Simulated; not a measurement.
**Ga₂O₃: random displacements**

All numbers below come from DFT r2SCAN, scalar-relativistic, plane waves, PAW. Settings: plane waves to 500 eV, k-mesh 6×6×6 (Γ-centred), Gaussian smearing 0.05 eV. No spin polarisation. Energies are free energies at this smearing, counted from the undisturbed cell; pressure is positive in compression.

Reference structure (relaxed at this level; this form isn't the usual structure):

```xyz
10
Lattice="2.4923 1.4389 4.4807 -2.4923 1.4389 4.4807 0.0000 -2.8779 4.4807" Properties=species:S:1:pos:R:3 pbc="T T T"
Ga    0.0000    0.0000    4.7773
Ga    0.0000    0.0000    1.9437
Ga    0.0000    0.0000    8.6647
Ga    0.0000    0.0000   11.4983
O    -0.9788    1.4389    7.8412
O    -0.7567   -1.5672    7.8412
O     1.7356    0.1282    7.8412
O     0.9788   -1.4389    5.6008
O     0.7567    1.5672    5.6008
O    -1.7356   -0.1282    5.6008
```

The atoms are displaced (Å, in the unstrained cell):

```tsv
atom	ux	uy	uz
Ga1	-0.130	-0.071	0.218
Ga2	0.143	-0.183	0.070
Ga3	-0.162	-0.049	0.161
Ga4	0.149	0.209	0.035
O5	-0.188	0.121	-0.247
O6	0.053	-0.103	-0.073
O7	0.175	0.133	-0.065
O8	-0.063	0.021	-0.150
O9	0.129	-0.079	-0.053
O10	-0.106	0.000	0.104
```

Strain (Voigt, engineering shear): (0.0200, 0.0675, -0.0221, -0.0129, 0.0592, -0.0078).

Q: What are the energy change, the stress and the forces?

A: ΔE = 487.8 meV/atom; stress (xx, yy, zz, yz, xz, xy; compression positive) (6.34, -3.62, 19.54, 2.40, -7.42, -1.25) GPa; gap on the mesh 1.66 eV.
```
atom Fx (eV/Å) Fy Fz
 Ga1       2.52   1.40  -2.17
 Ga2      -4.69   6.10  -2.70
 Ga3       2.53  -1.36  -3.28
 Ga4      -1.09  -4.33   2.75
  O5       6.59   0.72   3.87
  O6      -1.53   2.53   1.16
  O7      -3.95  -2.52   3.66
  O8      -1.15   0.02   1.53
  O9      -1.31   0.41  -0.49
 O10       2.08  -2.98  -4.33
```

Cost: 1 run of about 1.4 core-minutes, on Oxide Virtual Turin-like Processor (Zen 5) (shared hosts).